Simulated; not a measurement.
## MnPt (P4/mmm), tetragonal deformation path

Level of theory: DFT PBEsol, scalar-relativistic, plane waves, PAW. The runs took a 420 eV cutoff, a Γ-centred 18×18×14 mesh and Gaussian smearing (0.15 eV). Spin–orbit coupling is left out, which matters for the heavy elements here. Collinear spins, started from moments 4.0, 0.4 μB in atom order; the magnetic state may not be the lowest. Energies are free energies at this smearing, counted from the undisturbed cell; pressure is positive in compression.

The undisturbed cell (as given, not relaxed at this level; it stands at -4.2 GPa, and it needn't be the usual structure):

```
CELL_PARAMETERS angstrom
2.83000 0.00000 0.00000
0.00000 2.83000 0.00000
0.00000 0.00000 3.66000
ATOMIC_POSITIONS crystal
Mn 0.00000 0.00000 0.00000
Pt 0.50000 0.50000 0.50000
```

At fixed volume and fractional coordinates, lengths along (0.000, 0.000, 1.000) are scaled against those across it; ρ is that ratio over its starting value. The cell is metallic on the mesh throughout.

ρ, ΔE (meV/atom) and a bar:
```
    0.800       20.5 ###
    0.850        6.0 #
    0.920       -8.6
    0.960       -7.1
    1.000        0.0 #
    1.050       17.5 ###
    1.100       47.6 #####
    1.200      151.9 ################
    1.300      301.2 ##############################
```

Cost: 9 runs of about 7.5 core-minutes in all, on Arm Neoverse V1 (shared hosts).